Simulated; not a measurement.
A relaxation computed with an electronic-structure code, from input to last step.

```yaml
crystal:
  lattice:
    - [5.0626547515, -1.789305638, 0.0025069255]
    - [5.0626547515, 1.789305638, 0.0025069255]
    - [-4.119989515, 0.0, 7.1194133256]
  atoms:
    - { symbol: Nb, position: [0.1514470831, 0.1514470831, 0.1897152972] }
    - { symbol: Nb, position: [0.8485529169, 0.8485529169, 0.8102847028] }
    - { symbol: Sb, position: [0.4050086617, 0.4050086617, 0.1130620839] }
    - { symbol: Sb, position: [0.5949913383, 0.5949913383, 0.8869379161] }
    - { symbol: Sb, position: [0.8514731282, 0.8514731282, 0.4645437899] }
    - { symbol: Sb, position: [0.1485268718, 0.1485268718, 0.5354562101] }
basis:
  ecutwfc: 420
kpoints:
  mp_grid: { grid: [10, 10, 6] }
hamiltonian:
  xc: pbesol
scf:
  occupations: { method: gaussian, width: 0.1 }
output:
  forces: true
  stress: true
  eigenvalues: true
relax:
  adjacent_minimum: "off"
  f_tol: 0.01
  max_steps: 30
  cell: { stress_tol: 0.1, fix: [volume] }
```

```bash
dft run input.yaml --threads 1 --pin off --max-ram 2560MiB --backend cpu --events-out ev --progress --plain --runs-dir out
```

Level of theory: DFT PBEsol, scalar-relativistic, plane waves, PAW.

The volume is held at 0.97 times that of the relaxed cell.

Of 4 frames 3 are shown, positions in Å and forces in eV/Å; the SCF threshold varies from step to step. Steps run on the plane waves of an earlier cell, with a Pulay correction in the pressure. The basis is chosen afresh for the last frame, the zero of the energies, and at times for earlier ones too; energy and pressure can step there, also at an unchanged geometry. Where two frames share a geometry here, they differ by under 2 meV/atom and 0.3 GPa. The mark taken_back stands on steps that the optimiser undid.

```xyz
6
Lattice="5.0627 -1.7893 0.0025 5.0627 1.7893 0.0025 -4.1200 0.0000 7.1194" Properties=species:S:1:pos:R:3:forces:R:3 pbc="T T T" step=1 free_energy_over_end_meV_per_atom=0.70 pressure_GPa=3.83
Nb    0.7518    0.0000    1.3514    0.0312    0.0000   -0.0135
Nb    5.2535    0.0000    5.7730   -0.0312    0.0000    0.0135
Sb    3.6350    0.0000    0.8070   -0.1166    0.0000    0.1259
Sb    2.3703    0.0000    6.3175    0.1166    0.0000   -0.1259
Sb    6.7075    0.0000    3.3115    0.1175    0.0000    0.0249
Sb   -0.7022    0.0000    3.8129   -0.1175    0.0000   -0.0249
6
Lattice="5.1083 -1.7721 0.0176 5.1083 1.7721 0.0176 -4.1359 0.0000 7.1121" Properties=species:S:1:pos:R:3:forces:R:3 pbc="T T T" step=2 free_energy_over_end_meV_per_atom=5.46 pressure_GPa=2.60 taken_back
Nb    0.7632    0.0000    1.3432   -0.0117    0.0000    0.1305
Nb    5.3176    0.0000    5.8042    0.0117    0.0000   -0.1305
Sb    3.6390    0.0000    0.8734    0.3039    0.0000   -0.3297
Sb    2.4418    0.0000    6.2740   -0.3039    0.0000    0.3297
Sb    6.8005    0.0000    3.3392   -0.4184    0.0000   -0.0599
Sb   -0.7197    0.0000    3.8082    0.4184    0.0000    0.0599
6
Lattice="5.0759 -1.7836 0.0058 5.0759 1.7836 0.0058 -4.1261 0.0000 7.1211" Properties=species:S:1:pos:R:3:forces:R:3 pbc="T T T" step=4 free_energy_over_end_meV_per_atom=0.00 pressure_GPa=3.47
Nb    0.7570    0.0000    1.3514   -0.0022    0.0000   -0.0050
Nb    5.2686    0.0000    5.7813    0.0022    0.0000    0.0050
Sb    3.6375    0.0000    0.8246    0.0050    0.0000   -0.0019
Sb    2.3881    0.0000    6.3081   -0.0050    0.0000    0.0019
Sb    6.7326    0.0000    3.3211   -0.0033    0.0000   -0.0011
Sb   -0.7070    0.0000    3.8115    0.0033    0.0000    0.0011
```

It took 5.2 min on 1 thread of Arm Neoverse V1, with other jobs on the host, peak memory 0.98 GiB.